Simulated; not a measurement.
NiO2:

```
Ni O
1.0
     4.87540    0.00000    0.00000
     0.00000    2.81410    0.00000
    -1.60732    0.00000    4.52531
Ni O
2 4
Direct
  0.00000 0.00000 0.00000
  0.50000 0.50000 0.00000
  0.73800 0.00000 0.23100
  0.23800 0.50000 0.23100
  0.26200 0.00000 0.76900
  0.76200 0.50000 0.76900
```

The cell isn't the ideal one: another cell of the same crystal, with 6 atoms.

Below is the output of the program for this cell. Logs are shortened: lines on timing, memory, paths and dates and some standing lists are left out, and cuts for length are marked.

```text
Warning: RAYON_NUM_THREADS=2 ignored (pool sized by the plan → 2); use --threads N
Ni: projections on atomic orbitals take those of the free atom [Ne] 3s2 3p6 3d8 4s2, of charge +0.00 (hamiltonian.pseudopotentials.projection_atoms); the dataset's partial waves leave at most 1.6e-6 of an orbital's norm unspanned inside its sphere
O: projections on atomic orbitals take those of the free atom [He] 2s2 2p4, of charge +0.00 (hamiltonian.pseudopotentials.projection_atoms); the dataset's partial waves leave at most 1.9e-8 of an orbital's norm unspanned inside its sphere
Engine: dft, aarch64-unknown-linux-gnu
Pseudopotentials: kind: paw
Pseudopotential: Ni, paw, valence charge 18, recommended cutoff 420 eV (normal), Ni.paw
Pseudopotential: O, paw, valence charge 6, recommended cutoff 420 eV (normal), O.paw
Functional definition: PBE
  parameter kappa = 0.804
  parameter beta = 0.06672455060314922
  exchange = pbe_x(kappa = kappa, mu = beta*pi^2/3)
  correlation = pbe_c(beta = beta)
Crystal: 6 atoms, lattice volume = 62.087 Å³
Basis set: ecut = 420 eV, 1217 PW (Γ), exchange–correlation on 72×40×72 points (8 copies of the dense FFT grid, shifted against one another)
Bands: 38, of which v1, the nominal top of the filled ones, is band 30 counted from 1 (29 counted from 0)
Symmetry: 4 space group operations
Space group: P2/m (ITA 10), of the structure as read, at distance tolerance 4.0e-5 Å
Magnetic group: BNS 10.49 (UNI 56), of the structure as read, at distance tolerance 4.0e-5 Å
k-points: 40 of 112
Non-local potential: Ni, projectors of the file, l = 0: 3, l = 1: 2, l = 2: 3, l = 3: 1
Non-local potential: O, projectors of the file, l = 0: 2, l = 1: 2, l = 2: 1
PAW form: soft (Blöchl's): semilocal exchange-correlation on the pseudo side does not see the compensation charge
PAW one-centre angular grid: Ni, 590 points (default); XC on 64 Gauss nodes
PAW one-centre angular grid: O, 110 points (default); XC on 64 Gauss nodes
[... 51 lines left out ...]
E sigma→0 (E₀):  -13936.898114 eV
Fermi energy:    7.364503 eV
--- Per-component energies (eV) ---
  E_band       = -1014.718729
  E_kinetic    = 1240.007671
  E_local      = -11419.801637  (includes V_loc(G=0)·N_el)
  E_nonlocal   = 1449.691160
  E_hartree    = 4749.969225
  E_xc         = -459.246537
  E_vxc        = -587.935457  (∫ρ·V_xc dr)
  E_hubbard    = 6.047972  (on-site DFT+U / exact-exchange correction)
  E_vhub       = -37.236206  (the Hubbard potential's part of the band-sum identity)
  E_paw        = -3872.439009  (= ΣΔE_a)
  E_vpaw       = -1159.385463  (= ΣTr[D̂ρ^β])
  E_aug_tail   = 0.010060  (compensation charges beyond the density's cutoff)
  E_ewald      = -5631.137019
  E_smearing   = -0.000000  (= −TS)
  E_closure    = 0.000000  (closes the sum)
  Σ components = -13936.898114   (vs F -13936.898114, Δ=0.00e0)
--- Forces (eV/Å), atoms counted from 1 ---
  atom   1  Ni    -0.00000000     0.00000000     0.00000000
  atom   2  Ni     0.00000000     0.00000000     0.00000000
  atom   3  O      0.25802723    -0.00000000    -1.56199807
  atom   4  O      0.25802723    -0.00000000    -1.56199807
  atom   5  O     -0.25802723     0.00000000     1.56199807
  atom   6  O     -0.25802723     0.00000000     1.56199807
  max |Σ_I F_I| component: 5.55e-17 eV/Å
--- Stress (GPa, compression-positive) ---
       -8.054795       0.000000       2.713161
        0.000000      -5.981754      -0.000000
        2.713161      -0.000000     -12.696658
  P = ⅓ Tr σ = -8.9111 GPa (-89.111 kbar)
--- Band table (eV; the first three rows and the last of 80) ---
  k-point 0 ↑: bands = ["-96.4326", "-96.2453", "-56.8457", "-56.8357", "-56.6825", "-56.6637", "-56.6482", "-56.4981", "-11.6486", "-9.9349", "-9.9066", "-9.6815", "0.1818", "0.5078", "1.8363", "1.8535", "2.4351", "2.5504", "2.7781", "3.4338", "3.5774", "3.6854", "4.3967", "4.8531", "5.0761", "5.2079", "5.7032", "6.5139", "6.5806", "6.9126", "8.8892", "9.1382", "9.1873", "9.3989", "14.6976", "18.3438", "18.6651", "19.3512"]
  k-point 1 ↑: bands = ["-96.4326", "-96.2453", "-56.8457", "-56.8357", "-56.6825", "-56.6637", "-56.6482", "-56.4981", "-11.5453", "-9.9861", "-9.8715", "-9.8355", "0.2767", "0.8084", "1.8375", "1.8573", "2.2883", "2.5233", "2.9770", "3.4437", "3.5903", "3.6770", "4.3198", "4.9271", "5.1683", "5.1940", "5.5788", "6.4095", "6.4589", "6.5399", "8.6928", "9.1075", "9.1776", "9.3850", "15.4088", "18.1416", "19.1492", "19.7014"]
  k-point 2 ↑: bands = ["-96.4326", "-96.2453", "-56.8457", "-56.8357", "-56.6825", "-56.6637", "-56.6482", "-56.4981", "-11.4208", "-10.0315", "-10.0131", "-9.8376", "0.3779", "1.1469", "1.8387", "1.8610", "2.2035", "2.4970", "3.1084", "3.4532", "3.6018", "3.6711", "4.2344", "5.0486", "5.1965", "5.2605", "5.4294", "5.8738", "6.4046", "6.4980", "8.4788", "9.0547", "9.1880", "9.3900", "16.4136", "17.5917", "19.6723", "20.1270"]
  k-point 39 ↓: bands = ["-96.4306", "-96.2434", "-56.8759", "-56.8317", "-56.6923", "-56.6793", "-56.6471", "-56.4950", "-10.0646", "-10.0349", "-9.8396", "-9.8311", "0.2496", "0.2867", "2.3717", "2.4434", "2.4899", "2.4912", "2.8219", "2.9062", "3.5496", "3.6484", "4.3914", "4.4390", "4.7233", "4.7971", "5.2442", "5.2453", "5.7103", "5.7199", "8.8929", "8.8948", "9.1989", "9.2129", "18.7438", "18.7542", "19.4187", "19.4328"]
Occupation matrices written to <dir>
```

Question: What input gives this log?

Answer: Single point with PBE+U, collinear spin, antiferromagnetic start. The files as run (others can give the same):

input.yaml
```yaml
crystal:
  lattice:
    - [4.87539912, 0.0, 0.0]
    - [0.0, 2.81409948, 0.0]
    - [-1.60731971, 0.0, 4.52530918]
  atoms:
    - { symbol: Ni, position: [0.0, 0.0, 0.0], spin: 1.0 }
    - { symbol: Ni, position: [0.5, 0.5, 0.0], spin: -1.0 }
    - { symbol: O, position: [0.738, 0.0, 0.231] }
    - { symbol: O, position: [0.238, 0.5, 0.231] }
    - { symbol: O, position: [0.262, 0.0, 0.769] }
    - { symbol: O, position: [0.762, 0.5, 0.769] }
hamiltonian:
  xc: pbe
  pseudopotentials: { kind: paw }
  hubbard: { sites: [{ species: Ni, l: d, u_eff: 6.0 }] }
magnetization:
  spin_polarized: true
kpoints:
  mp_grid: { grid: [4, 7, 4] }
scf:
  occupations: { method: gaussian, width: 0.05 }
output:
  forces: true
  stress: true
  eigenvalues: true
```

Potentials or basis: built-in PAW.
The run is started by
```console
$ dft run input.yaml --threads 2 --pin off --max-ram 5632MiB --backend cpu --events-out ev --progress --plain --runs-dir out
```

Caveat: the magnetic or orbital state may not be the lowest; odd divisions of the mesh miss points on the zone boundary, where band edges often lie, so the gap on the mesh can be too wide; the pressure holds a Pulay correction of +0.9 GPa for the finite cutoff; forces of over 1 eV/Å show positions far from the minimum, so gaps and moduli don't describe the material at rest.

The PBE+U single point behind this (6 atoms in its input) needed 8.8 s of wall time on 2 threads of Arm Neoverse V2, with a peak memory of 0.49 GiB. The host was shared, so the time is rough. The program was a development build.
